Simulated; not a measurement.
# Calculated 91Zr nuclear quadrupole resonance for ZrO2

Cell: a computed structure from the Materials Project (it need not be an observed phase), atoms as given.

Space group Pbca (No. 61); a = 5.0981, b = 10.0931, c = 5.2714 Å.

| site | Wyckoff | site symmetry | x | y | z |
| --- | --- | --- | --- | --- | --- |
| Zr | 8c | 1 | 0.7531 | 0.3845 | 0.9659 |
| O9 | 8c | 1 | 0.6278 | 0.2899 | 0.6253 |
| O17 | 8c | 1 | 0.9975 | 0.4776 | 0.2612 |

One atom of each set is listed.

Method: Kohn–Sham DFT, r2SCAN, plane waves and PAW (field gradients read without the response of the frozen cores, which leaves them typically 4 to 6 % off), scalar-relativistic, 500 eV cutoff, Γ-centred 5×3×4 k-points, Fermi–Dirac smearing 0.02 eV.

91Zr: I = 5/2, Q = -176.0 mb (year-2017 value). Static lattice, zero field.

Problem. At which frequencies do the 91Zr NQR lines lie?

Solution. For I = 5/2 and η = 0 the lines are 3|C_Q|/20 and twice that; η pulls their ratio below 2.

```csv
site,atoms,V_zz (10²¹ V/m²),C_Q (MHz),η,line frequencies (MHz)
Zr,8,5.02,-21.4,0.14,"3.27, 6.38"
```

Without spin–orbit coupling (the program notes it for Zr) the gradients can shift by some per cent, and by up to a factor of two, as the program warns.

Cost: the run behind this (24 atoms in its input) needed 58 s (wall time) on one thread of Intel Xeon 6975P-C (Granite Rapids), with a peak memory of 1.3 GiB. Command: `dft run input.yaml --threads 1 --pin off --max-ram 3072MiB --backend cpu --events-out ev --progress --plain --runs-dir out`. The host was shared, so the time is rough. The program was a development build.
